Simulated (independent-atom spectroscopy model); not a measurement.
Simulated without chemical shifts from Dirac-Slater cross sections, dipole angular factors and TPP-2M paths; analyser transmission is flat. The TPP-2M gap parameter is set to 0, which shortens the paths if the solid is an insulator. At this photon energy non-dipole terms are ignored and TPP-2M is extrapolated. Listed are full shells bound by more than 14 eV, with kinetic energy above 150 eV and area above 1 % of the strongest (a doublet is listed only if both partners pass the cuts on binding and kinetic energy, and then whole if its stronger partner passes 1 %); Auger lines and the 2s levels of N, O and F are left out, and shallow levels are bands in real solids. Conditions: photon energy 5414.7 eV, 60° between source and analyser; density 5.798 g/cm³.

Question: Every element of the compound shows at least one peak. Which elements are present, and in what ratio?

```tsv
binding energy (eV)	relative intensity
15.3	1.4
16.3	0.75
18.1	3.6
20.7	2.7
30.5	1.7
83.3	5.5
106.4	3.0
112.0	2.0
113.0	1.4
136.9	5.8
141.7	4.7
147.0	2.7
239.1	12.9
248.7	7.1
326.7	12.2
412.2	28.2
434.3	21.1
532.0	8.4
643.5	26.9
761.9	13.6
891.8	10.8
1804.0	71.9
1864.0	38.8
2065.0	50.8
2484.0	100.0
2586.0	72.1
3066.0	61.3
3554.0	24.1
3851.0	14.6
```

In this model the signal per atom, relative to the largest, is 0.359 for the peak at 1804.0, 1.00 for the peak at 2484.0, 0.0280 for the peak at 532.0.

Answer: Rb₂PbO₃. Assignments: 15.3 Rb 4p3/2, 16.3 Rb 4p1/2, 18.1 Pb 5d5/2, 20.7 Pb 5d3/2, 30.5 Rb 4s, 83.3 Pb 5p3/2, 106.4 Pb 5p1/2, 112.0 Rb 3d5/2, 113.0 Rb 3d3/2, 136.9 Pb 4f7/2, 141.7 Pb 4f5/2, 147.0 Pb 5s, 239.1 Rb 3p3/2, 248.7 Rb 3p1/2, 326.7 Rb 3s, 412.2 Pb 4d5/2, 434.3 Pb 4d3/2, 532.0 O 1s, 643.5 Pb 4p3/2, 761.9 Pb 4p1/2, 891.8 Pb 4s, 1804.0 Rb 2p3/2, 1864.0 Rb 2p1/2, 2065.0 Rb 2s, 2484.0 Pb 3d5/2, 2586.0 Pb 3d3/2, 3066.0 Pb 3p3/2, 3554.0 Pb 3p1/2, 3851.0 Pb 3s. Intensity over signal per atom gives Rb 71.9/0.359 ≈ 200, Pb 100.0/1.00 ≈ 100, O 8.4/0.0280 ≈ 300, in the ratio 2 : 1 : 3.
